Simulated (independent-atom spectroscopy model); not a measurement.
# KEuS₂: neutron scattering length density

Material: KEuS₂, density 4.006 g/cm³ (from a cell in the Crystallography Open Database). Calculated from tabulated bound coherent scattering lengths (real part) and cross sections, with absorption scaled as 1/v; nuclear scattering only. The compound holds a resonant absorber, so the scattering length and the 1/v rule are uncertain.

Input settings:

```yaml
task: "neutron"
elements: ["K", "Eu", "S"]
counts: [1, 1, 2]
density: 4.006   # g/cm^3
wavelength: 1.798   # A
hydrogen: "none present"
```

Wavelength 1.798 Å.

- Scattering length density: 1.39 × 10⁻⁶ Å⁻²
- Absorption coefficient: 42.8 cm⁻¹
- Incoherent coefficient: 0.0263 cm⁻¹
- N × coherent cross section (no crystal structure): 0.0973 cm⁻¹
- 1/e length, absorption and incoherent: 0.233 mm
- X-ray scattering length density at Cu Kα (rₑNΣf₁, Henke): 28.3 × 10⁻⁶ Å⁻²
